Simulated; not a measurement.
## Infrared modes and screening in SrC2 (I4/mmm)

Perturbation theory with PBEsol in a PAW code on the PBEsol cell, ground state and force constants on an 8×8×8 mesh. Calculated for a static, non-magnetic cell.

The symmetry is I4/mmm (No. 139, tetragonal); conventional cell a = 4.050 Å, c = 6.745 Å, 18.44 Å³ an atom. Sr is surrounded by 10 C at 2.74–2.93 Å; C is surrounded by 1 C at 1.26 Å and 5 Sr at 2.74–2.93 Å.

```cif
data_structure
_symmetry_space_group_name_H-M 'I4/mmm'
_symmetry_Int_Tables_number 139
_cell_length_a 4.0500
_cell_length_b 4.0500
_cell_length_c 6.7445
_cell_angle_alpha 90.000
_cell_angle_beta 90.000
_cell_angle_gamma 90.000
_cell_volume 110.63
loop_
_atom_site_label
_atom_site_type_symbol
_atom_site_symmetry_multiplicity
_atom_site_Wyckoff_symbol
_atom_site_fract_x
_atom_site_fract_y
_atom_site_fract_z
_atom_site_occupancy
Sr1 Sr 2 a 0.00000 0.00000 0.00000 1
C1 C 4 e 0.00000 0.00000 0.40659 1
```

Optical modes without the longitudinal term:
```
ω (cm⁻¹)  degeneracy  IR intensity, summed over the level ((D/Å)²/amu)
     194           2                                             14.25
     240           2                                              0.00
     243           1                                              5.70
    1862           1                                              0.00
```

The zone-centre optical frequencies run from 194 to 1862 cm⁻¹, none imaginary (the rest of the zone wasn't tested). The long-range field leaves the highest mode where it is. Of the real levels 2 are infrared active, the strongest at 194 cm⁻¹.

The clamped-ion dielectric constant comes out as 3.46 along x and y, 4.24 along z. With the ions relaxed, ε⁰ is 10.8 along x and y, 7.9 along z. Born charges, averaged over directions: Sr +2.33, C -1.16 e.

For comparison, on the r2SCAN cell the mean ε∞ is 3.36 with r2SCAN (ground state on 8×8×8; least gap 2.00 eV), 3.54 with PBE (ground state on 8×8×8; least gap 1.68 eV).

Time and hardware: 8 timed runs behind this needed 4.2 s to 3.1 min of wall time each (median 25 s), on 2 threads of Arm Neoverse N1. For example: PBE band structure (3 atoms), 4.2 s; r2SCAN single point (3 atoms), 9.6 s; PBE relaxation (3 atoms), 12 s; PBEsol relaxation (3 atoms), 18 s; r2SCAN relaxation (3 atoms), 31 s; PBEsol phonon run, 92 s. Launch command: `dft run input.yaml --threads 2 --pin off --max-ram 2211MiB --backend cpu --events-out ev --progress --plain --runs-dir out`. The times give a sense of scale, and aren't a controlled comparison. The hosts were shared, and the program was a development build.
